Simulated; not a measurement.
InSe: computed properties

These are results of DFT PBE+D3(BJ), scalar-relativistic, plane waves, PAW, not measurements.

Settings: cutoff 420 eV, Γ-centred mesh 10×10×8 on the computed 4-atom cell, Gaussian smearing of 0.02 eV; no spin polarisation.

The structure is relaxed at this level of theory with its symmetry kept. This form isn't the usual stable structure of the compound.

```xyz
4
Lattice="5.9466 -2.0693 0.0176 5.9466 2.0693 0.0176 -1.6081 0.0000 4.1992" Properties=species:S:1:pos:R:3 pbc="T T T"
In   10.4927    0.0000    0.1123
In   -0.2076    0.0000    4.1220
Se    6.7468    0.0000    2.6833
Se    3.5384    0.0000    1.5510
```

| Quantity | Value |
| --- | --- |
| Space group | C2/m (No. 12) |
| Volume per atom | 25.86 Å³ |
| Kohn–Sham band gap | 0.52 eV, indirect from (0.255, 0.255, -0.359) to (0.391, 0.391, -0.013) |
| Löwdin character of the top 1 eV of the valence band | Se 4p 71 %, In 5p 18 %, In 5s 8 % |
| Löwdin character of the lowest 1 eV of the conduction band | In 5s 43 %, Se 4p 34 %, In 5p 15 % |
| Electron masses at the edge by Cartesian direction of the standard setting (m_e; degenerate bands sorted by energy; no spin-orbit coupling) | x: 0.11; y: 0.35; z: 0.33 |
| Hole masses at the edge by Cartesian direction of the standard setting (m_e; degenerate bands sorted by energy; no spin-orbit coupling) | x: 0.24; y: 0.24; z: 0.22 |
| Bader charges (e) | In (2 in the cell) 0.76, Se (2 in the cell) -0.76 |

Timing: of two of the runs behind this (inputs of 4 atoms), the shorter took 31 s of wall time and the longer 3.2 min, on one thread of Intel Xeon Platinum 8375C (Ice Lake). For example: PBE+D3(BJ) single point, 3.2 min. Launch command: `dft run input.yaml --threads 1 --pin off --max-ram 2560MiB --backend cpu --events-out ev --progress --plain --runs-dir out`. The hosts were shared, and the program was a development build.
